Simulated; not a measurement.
Runs of the program on Hg. It takes space group I4/mmm (No. 139, tetragonal). Conventional cell: a = 3.753 Å, b = 3.753 Å, c = 3.834 Å, α = 90.00°, β = 90.00°, γ = 90.00°. Hg (site symmetry 4/mmm) is surrounded by 12 Hg at 3.27 to 3.75 Å.

```csv
task,level,potentials or basis,spin,cell,k mesh,cutoff (eV),smearing,basis error allowed,other keys,gap on the mesh (eV),pressure (GPa)
single point,LDA,"all-electron LAPW, relativistic spinors","SOC, no magnetisation",as given,8 × 8 × 8,199,fermi-dirac 0.1 eV,0.0005 eV/atom,-,none,(b)
single point,LDA,all-electron PAW datasets made for the crystal,off,as given,10 × 10 × 10,290,fermi-dirac 0.1 eV,-,-,none,(a)
band structure,LDA,"all-electron LAPW, scalar-relativistic","non-collinear, ferromagnetic start",as given,8 × 8 × 8,199,fermi-dirac 0.05 eV,0.0005 eV/atom,-,-,-4.6
density of states,r2SCAN-PBE,"all-electron LAPW, scalar-relativistic",off,volume scaled by 1.08,10 × 10 × 10,187,tetrahedron,0.0005 eV/atom,-,none,-2.9
elastic constants,PBEsol-PBE,"all-electron LAPW, scalar-relativistic",off,as given,8 × 8 × 8,184,methfessel-paxton 0.025 eV,0.002 eV/atom,-,none,-3.4
relaxation of cell and atoms,B88-PBE,all-electron PAW datasets made for the crystal,off,relaxed,10 × 10 × 10,-,fermi-dirac 0.005 eV,-,scf.occupations.method = fermi_dirac; scf.occupations.width = 0.005,-,0.0
```

Q: Estimate the missing entries.

A: (a) -4.4; (b) -5.5.

Caveats: the k mesh is thin for a metal, which can move the energy by tens of meV per atom (some runs); spin-orbit coupling is left out, which moves the levels of the heavy elements (some runs); the starting moments weren't kept (some runs); the program warned that the printed levels may be off, so bands, gaps and densities of states are rough (some runs); with tetrahedron occupations forces and stress needn't match the slope of the energy (some runs); the cell is more than 3 GPa from zero pressure, which shifts response properties (some runs); the elastic tensor has a negative eigenvalue, so either the cell is unstable as it stands or the mesh is too thin (some runs).

A k mesh can miss the band edges, and rows without SOC leave out spin-orbit coupling on Hg.

A gap of «none» marks a metal or a gap under the smearing width.

The runs don't all hold the same shells in valence.

Runs at the PBE level aren't shown here.

Run times: 6 timed runs behind this took 14 to 82 s of wall time each (median 50 s), on one thread of Intel Xeon Platinum 8259CL (Skylake/Cascade Lake) or Intel Xeon Platinum 8488C (Sapphire Rapids). Of these: B88-PBE cell relaxation, 23 s; LDA single point with spin-orbit coupling, 62 s; PBEsol-PBE elastic-constant run, 68 s; LDA band structure, 82 s. Launch command: `dft run input.yaml --threads 1 --pin off --max-ram 2560MiB --backend cpu --events-out ev --progress --plain --runs-dir out`. The times give a sense of scale, and aren't a controlled comparison. The hosts were shared with other jobs. The program was a development build.
